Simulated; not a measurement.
**NbAl₃: what the smearing entropy tells about the Fermi level**

These are results of DFT PBE, scalar-relativistic, plane waves, PAW, not measurements.

```
Al Nb
1.0
    -1.91698    1.91698    4.29245
     1.91698   -1.91698    4.29245
     1.91698    1.91698   -4.29245
Al Nb
3 1
Cartesian
  0.0000 0.0000 4.2925
  0.0000 1.9170 2.1462
  1.9170 0.0000 2.1462
  0.0000 0.0000 0.0000
```

```json
{
  "plane-wave cutoff": "420 eV",
  "Γ-centred k-mesh": "16×16×16",
  "spin treatment": "unpolarised"
}
```

The same metal under several smearings of width σ, on one mesh. F is the free energy, TS the smearing's entropy term for the cell of 4 atoms, and E = F + TS. Gaussian occupations are ½ erfc[(ε − μ)/σ], and N counts both spins.

| rule | σ (eV) | F − F(narrowest) (meV/atom) | TS (meV/cell) |
| --- | --- | --- | --- |
| Fermi–Dirac | 0.1 | -2.429 | 18.745 |
| Gaussian | 0.01 | 0.000 | 0.070 |
| Gaussian | 0.1 | -0.457 | 3.010 |
| Gaussian | 0.2 | -1.489 | 10.669 |
| Gaussian | 0.3 | -3.172 | 24.850 |

Problem. For a density of states N (both spins) that is flat over the smeared range, TS = Nσ²/2 (Gaussian) and (π²/3)Nσ² (Fermi–Dirac). What N does each run give?

Solution.
| rule | σ (eV) | N (states/eV a cell) |
| --- | --- | --- |
| Fermi–Dirac | 0.1 | 0.57 |
| Gaussian | 0.01 | 1.41 |
| Gaussian | 0.1 | 0.60 |
| Gaussian | 0.2 | 0.53 |
| Gaussian | 0.3 | 0.55 |

Equal entropy needs σ_Gauss = π√(2/3) σ_FD = 2.57 σ_FD, so a Fermi–Dirac width acts like a Gaussian one 2.57 times as large. At moderate widths N lies between 0.53 and 0.60. The drift shows structure in the density of states within the smeared window (a rise with width points to a dip at the Fermi level, a fall to a peak or a steep flank), or a mesh too coarse for the narrower widths. At the narrowest widths only the few mesh levels within σ of μ count, so N can scatter there.

Problem. To second order F = E0 − TS/2 and E = E0 + TS/2. How well does E0 = (E + F)/2 undo the smearing?

Solution.
```
       rule  σ (eV) F − E0(narrowest) (meV/atom) (E + F)/2 − E0(narrowest) (meV/atom)
Fermi–Dirac     0.1                         -2.44                                 -0.09
   Gaussian    0.01                         -0.01                                  0.00
   Gaussian     0.1                         -0.47                                 -0.09
   Gaussian     0.2                         -1.50                                 -0.16
   Gaussian     0.3                         -3.18                                 -0.07
```

At Gaussian 0.3 eV the free energy is off by -3.18 meV/atom and the mean by -0.07. What remains is of order σ⁴ plus the mesh error of the narrowest run, which is no exact reference. Forces and stress are derivatives of F, not of E0, so they keep the σ² error.

8 further runs of this set aren't shown, and 2 didn't finish or converge.

Run times: 5 timed runs behind this (PBE single point; inputs of 4 atoms) took 9.9 to 12 s of wall time each (median 11 s), on 2 threads (processor not recorded). The program was a development build.
